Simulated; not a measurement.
TiNi: how the free axis answers a strain

TiNi, Pm-3m, a = 3.011 Å. The structure is a COD entry; whether it is the stable form wasn't checked. The program: PBE, PAW, 420 eV, Γ-centred 14×14×14 mesh on 2 atoms, Gaussian smearing 0.10 eV; no spin polarisation. Series: uniaxial strain along c, with a, b and atoms relaxed; x is the strain in per cent. y is the change of a in per cent of 3.011 Å.

```tsv
x (%)	y (%)
-4.5	?
-3.0	1.44
-1.5	0.73
0.0	0.00
1.5	-0.69
3.0	-1.37
4.5	-2.07
```

Question: Fit y = c1 x + c2 x² to the other rows, say what c1 measures, and predict the missing y.

Answer: Least squares on the rows shown. y = −0.4713 x + 0.003010 x². So −c1 = 0.471 is Poisson's ratio for this pair of axes. At x = -4.5 the fit asked for gives 2.18 %. The run gave 2.11 %, so the fit is 0.07 % too high, 1.7 % of the span of the series, against an rms of 0.01 % on the fitted rows. The row lies outside the fitted range. With a term in x³ added, a fit to the same known rows predicts 2.22 %, further off still.

Spin polarisation was left out, and a magnetic state may lie lower.

Wall times with 2 atoms in the input, where recorded: PBE single point, 5.7 s; PBE cell relaxation (6 runs), 58 to 65 s each. They ran on one thread (processor not recorded). This isn't a like-for-like benchmark. The program was a development build.
